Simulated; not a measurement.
Crystal: MnAu4.

```
CELL_PARAMETERS angstrom
-3.26528 3.26528 2.00106
3.26528 -3.26528 2.00106
3.26528 3.26528 -2.00106
ATOMIC_POSITIONS crystal
Au 0.60154 0.20461 0.80616
Au 0.79539 0.60154 0.39693
Au 0.20461 0.39846 0.60307
Au 0.39846 0.79539 0.19384
Mn 0.00000 0.00000 0.00000
```

The cell is a database's computed one.

```yaml
Program: an electronic-structure code
Task: relaxation of cell and atoms
Functional: PBEsol
Potentials_or_basis: built-in PAW
Cutoff: "420 eV (not typed: the program's choice for these potentials)"
k_mesh: 8 × 8 × 8
Occupations: fermi-dirac, width 0.05 eV
Spin: collinear spin, ferromagnetic start
Starting_moments: "[0.0, 0.0, 0.0, 0.0, 4.0] μB"
```

At the start: volume 17.07 Å³/atom.

**Question.** How do energy, volume and symmetry change on relaxing?

**Answer.** It ends after 5 steps and the volume is 16.38 Å³/atom (-4.0 %); space group I4/m (No. 87, to 0.05 Å); moment 4.06 μB per cell.

Step by step:
```csv
step,energy change (eV),largest force (eV/Å),volume (Å³)
1,0.0000,0.0218,85.34
2,-0.0645,0.0122,82.48
3,-0.0667,0.0039,81.86
4,-0.0667,0.0002,81.91
5,-0.0656,0.0002,81.91
```

Final structure:
```cif
data_structure
_symmetry_space_group_name_H-M 'P 1'
_symmetry_Int_Tables_number 1
_cell_length_a 4.9648
_cell_length_b 4.9648
_cell_length_c 4.9648
_cell_angle_alpha 99.090
_cell_angle_beta 99.090
_cell_angle_gamma 133.160
_cell_volume 81.91
loop_
_atom_site_label
_atom_site_type_symbol
_atom_site_fract_x
_atom_site_fract_y
_atom_site_fract_z
_atom_site_occupancy
Au1 Au 0.60150 0.20482 0.80632 1
Au2 Au 0.79518 0.60150 0.39668 1
Au3 Au 0.20482 0.39850 0.60332 1
Au4 Au 0.39850 0.79518 0.19368 1
Mn1 Mn 0.00000 0.00000 0.00000 1
```

Caveat: the plane-wave basis is chosen anew once the cell has moved, so the energies of steps on either side of that aren't comparable; the PAW data sets come from PBE, with cores solved anew for the run's functional, which leaves a small shift of forces and pressure.

The PBEsol cell relaxation behind this (5 atoms in its input) took 71 s of wall time on 2 threads of Intel Xeon 6975P-C (Granite Rapids), with a peak memory of 0.84 GiB. The command was `dft run input.yaml --threads 2 --pin off --max-ram 5632MiB --backend cpu --events-out ev --progress --plain --runs-dir out`. The host was shared, so the time is rough. The program was a development build.
